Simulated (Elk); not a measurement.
HfB2: interstitial charge as volume per atom varies

All results are calculated (Elk 11.2.3 patched). All-electron APW+lo DFT of a crystal at fixed atoms; charges and moments inside the muffin-tin spheres and between them, moments signed along the start.

Cell of the first row (space group P6/mmm, No. 191):
```
HfB2
1.0
      3.0759     0.0000     0.0000
     -1.5380     2.6638     0.0000
      0.0000     0.0000     3.4090
Hf B
1 2
Direct
  0.00000 0.00000 0.00000
  0.33333 0.66667 0.50000
  0.66667 0.33333 0.50000
```

Settings of every row: method all-electron APW+lo; functional PBE; relativity scalar; k mesh 11x11x8; filling fermi-dirac; smearing width 0.0816 eV; radius times cutoff 8; density cutoff 16 1/bohr; wave l max 10; potential l max 7; inner l max 3; radial mesh scale 2; empty states per atom 8; radial step 4; loop limit 120; point nuclei yes; added local orbitals none.

Atom:
```
element  start moment (sign of the seed field)  sphere radius (Å)
     Hf                                      0             1.2859
      B                                      0             0.8255
      B                                      0             0.8255
```

Limits: no spin-orbit coupling on heavy atoms.

```
row  volume per atom (Å³)  interstitial charge (electrons)
  1                 9.311                           5.0991
  2                 9.509                           5.1828
  3                 9.707                           5.2621
  4                 9.806                           5.3001
  5                 9.905                           5.3372
  6                10.004                           5.3733
  7                10.103                                ?
  8                10.301                           5.4761
  9                10.499                           5.5404
```

Question: what interstitial charge should row 7 give?

Worked fit of interstitial charge. Take t = volume per atom − 9.9, in Å³. The shown rows have t = -0.589, -0.391, -0.193, -0.094, 0.005, 0.104, 0.401, 0.599. Least squares give interstitial charge = 5.3354 + 0.37154 × t − 0.04962 × t² electrons; a straight line predicts inner rows, each left out in turn, worse (root mean square 0.0057 against 0.00029 electrons). The rows lie off it by -0.0002, 0.0003, 0.0003, 0.0001, -0.0001, -0.0002, -0.0003, 0.0003, a smooth pattern that one more power would take up: the form is only approximate. The withheld row has t = 0.203, so the fit gives 5.3354 + 0.37154 × (0.203) − 0.04962 × (0.203)² = 5.4088 electrons.

The calculation gave 5.4085 electrons. The fit lies 0.0003 electrons (0.068 % of the column's range) above it; its largest miss of a shown row is 0.0003 electrons.

Run times: 9 timed runs behind this (inputs of 3 atoms) took 56 s to 2.1 min of wall time each (median 65 s), on one thread of Arm Neoverse V1 or Intel Xeon 6975P-C (Granite Rapids). Launch command: `OMP_NUM_THREADS=1 elk`. The hosts were shared, so the times are rough.
